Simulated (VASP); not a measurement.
Crystal: TlBr.

```xyz
2
Lattice="0.0000 3.3420 3.3420 3.3420 0.0000 3.3420 3.3420 3.3420 0.0000" Properties=species:S:1:pos:R:3 pbc="T T T"
Tl    0.0000    0.0000    0.0000
Br    3.3420    3.3420    3.3420
```

The cell comes from a database or a generator and needn't be the stable form of this composition.

Program: VASP 6.6.1. Alike in all runs: cell as given; cutoff (eV) 520.

Task: Order these runs on this cell by their pressure, lowest first.
A. level LDA; potentials or basis VASP PAW LDA potentials, release 64 (Tl_d, Br); spin off; k mesh 7 × 7 × 7; smearing gaussian 0.05 eV
B. level PBE; potentials or basis VASP PAW PBE potentials, release 64 (Tl_d, Br); spin off; k mesh 7 × 7 × 7; smearing fermi-dirac 0.05 eV
C. level RPBE+D3; potentials or basis VASP PAW PBE potentials, release 64 (Tl_d, Br); spin SOC, no magnetisation; k mesh 5 × 5 × 5; smearing gaussian 0.05 eV

Result: A (-2.3 GPa), B (0.7 GPa), C (4.4 GPa).

Caveats: the PAW data sets were made with another functional, which shifts forces and pressure a little (some runs).

Timing: 3 timed runs behind this (inputs of 2 atoms) took 13 to 76 s of wall time each, on one MPI rank of Intel Xeon 6975P-C (Granite Rapids) or Intel Xeon Platinum 8375C (Ice Lake). Among them: PBE single point, 13 s; LDA single point, 20 s. This isn't a like-for-like benchmark. The hosts were shared with other jobs, which can slow a run.
